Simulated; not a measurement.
## How the vibrations of ScB$_{2}$ change with volume

Method: DFT PBEsol, scalar-relativistic, plane waves, PAW. Cutoff 420 eV, 18×18×12 k-points (Γ-centred), Fermi-Dirac smearing of 0.15 eV. No spin polarisation. Phonons by linear response, acoustic sum rule imposed.

Equilibrium structure at this level:
```cif
data_structure
_symmetry_space_group_name_H-M 'P6/mmm'
_symmetry_Int_Tables_number 191
_cell_length_a 3.1251
_cell_length_b 3.1251
_cell_length_c 3.4882
_cell_angle_alpha 90.000
_cell_angle_beta 90.000
_cell_angle_gamma 120.000
_cell_volume 29.50
loop_
_atom_site_label
_atom_site_type_symbol
_atom_site_symmetry_multiplicity
_atom_site_Wyckoff_symbol
_atom_site_fract_x
_atom_site_fract_y
_atom_site_fract_z
_atom_site_occupancy
Sc1 Sc 1 a 0.00000 0.00000 0.00000 1
B1 B 2 d 0.33333 0.66667 0.50000 1
```

In a metal, frequencies depend on the k mesh and the smearing, soft modes most.

Cells at 0.98 and 1.02 times the equilibrium volume were relaxed in shape and atoms as far as symmetry leaves them free; γ = −d ln ν / d ln V, modes matched by rank.

(1) Give the optical frequencies at Γ (cm⁻¹) at the three volumes and the mode Grüneisen parameters.

(2) What pressures hold the two strained cells, and what bulk modulus follows?

Results:

(1)
| 0.98 V | V | 1.02 V | γ | degeneracy |
| --- | --- | --- | --- | --- |
| 437 | 425 | 413 | 1.42 | 2 |
| 453 | 435 | 419 | 1.95 | 1 |
| 625 | 615 | 605 | 0.82 | 1 |
| 800 | 778 | 756 | 1.41 | 2 |

(2) 4.16 GPa at 0.98 V and -3.79 GPa at 1.02 V, so B = −dP/d ln V ≈ 199 GPa.

Wall times, where recorded: PBEsol cell relaxation (3 atoms), 20 s; PBEsol fixed-volume relaxation (2 runs, 3 atoms), 19 to 20 s each; PBEsol phonon run (3 runs), 71 to 73 s each. They ran on one thread of Arm Neoverse V2. Launch command: `dft run input.yaml --threads 1 --pin off --max-ram 3072MiB --backend cpu --events-out ev --progress --plain --runs-dir out`. The times give a sense of scale, and aren't a controlled comparison. The hosts were shared, so the times are rough. The program was a development build.
